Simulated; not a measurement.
An elastic constant from a strain scan in YOF

All numbers below come from an electronic-structure code, DFT PBE, scalar-relativistic, plane waves, PAW. Cutoff 420 eV, Γ-centred 6×6×6 k-points, Gaussian smearing of 0.05 eV. No spin polarisation. Energies are free energies at this smearing, counted from the undisturbed cell; pressure is positive in compression.

The undisturbed cell (relaxed at this level; it needn't be the usual structure):

```
CELL_PARAMETERS angstrom
1.90975 1.10260 6.36963
-1.90975 1.10260 6.36963
0.00000 -2.20519 6.36963
ATOMIC_POSITIONS crystal
Y 0.24083 0.24083 0.24083
Y 0.75917 0.75917 0.75917
O 0.12181 0.12181 0.12181
O 0.87819 0.87819 0.87819
F 0.37007 0.37007 0.37007
F 0.62993 0.62993 0.62993
```

The cell is strained by ε times the Voigt pattern (0, 1, 0, 0, 0, 0) (xx, yy, zz, yz, xz, xy; engineering shear) with fractional coordinates fixed. The cell holds 6 atoms in V0 = 80.47 Å³. The stress column is τ = (1/V0) dE/dε, got from the stress tensor σ (compression positive) at each point as −det(1 + εP) σ : P(1 + εP)⁻¹, with P the pattern as a tensor.

```
      ε  ΔE (meV/atom)  τ (GPa)
-0.0400         17.671  -11.157
-0.0300          9.661   -8.003
-0.0200          4.187   -5.105
-0.0100          1.059   -2.443
 0.0000          0.000   -0.003
 0.0100          0.964    2.235
 0.0200          3.713    4.285
 0.0300          8.106    6.161
 0.0350         10.852    7.037
 0.0400              ?        ?
```

Question: Which combination of elastic constants does this scan measure, and how large is it?

Answer: For small ε, τ = τ0 + Kε with K = pᵀCp, which for this pattern is C22 in the Cartesian frame shown. The parabola through τ at ε = -0.0100, 0 and 0.0100 has slope K = 234 GPa at zero. The energies per cell, E = NΔE, of the same two points give K = 2[E(ε₊)/ε₊ − E(ε₋)/ε₋]/[(ε₊ − ε₋)V0] = 242 GPa, in agreement. These are clamped-ion values.

Question: Predict the withheld row at ε = 0.0400 from the harmonic law, and compare.

Answer: ΔE = V0(τ0 ε + Kε²/2)/N = 15.656 meV/atom and τ = 9.35 GPa. The calculation gives 13.984 meV/atom and 7.87 GPa: the energy lies 11 % below the harmonic value, as bonds soften when stretched.

Forces appear on the atoms along this scan, and letting them relax would lower the energy and soften the response.

Cost: 10 runs of about 0.38 core-minutes in all, on AMD EPYC 9R45 (Zen 5) (shared hosts).